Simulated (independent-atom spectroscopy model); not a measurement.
Microprobe k-ratios of NaGaO₂

Material: NaGaO₂, density 3.947 g/cm³ (from a cell in the Crystallography Open Database). k-ratios are calculated against notional pure-element standards by Monte Carlo with 8000 tracks; absorption is included, secondary fluorescence is not, and H to Be give no line. Absorption of lines under 1 keV comes from tables that are poor there, so their k-ratios are uncertain by tens of per cent; lines near an edge of the matrix are ill-defined too.

Beam 15 keV at normal incidence, take-off angle 40°.

```
 line  mass share (%)  k-ratio  k / mass fraction  escaping fraction  mean depth (nm)
Na Kα            18.4    0.138               0.75               0.59              480
Ga Lα            55.9    0.358               0.64               0.50              470
 O Kα            25.7    0.154               0.60               0.34              500
```

Run: 0.59 s of CPU time on 1 thread of Intel(R) Xeon(R) Processor @ 2.60GHz (shared host), peak memory 0.87 GiB. The time includes the standards where they had not yet been cached.
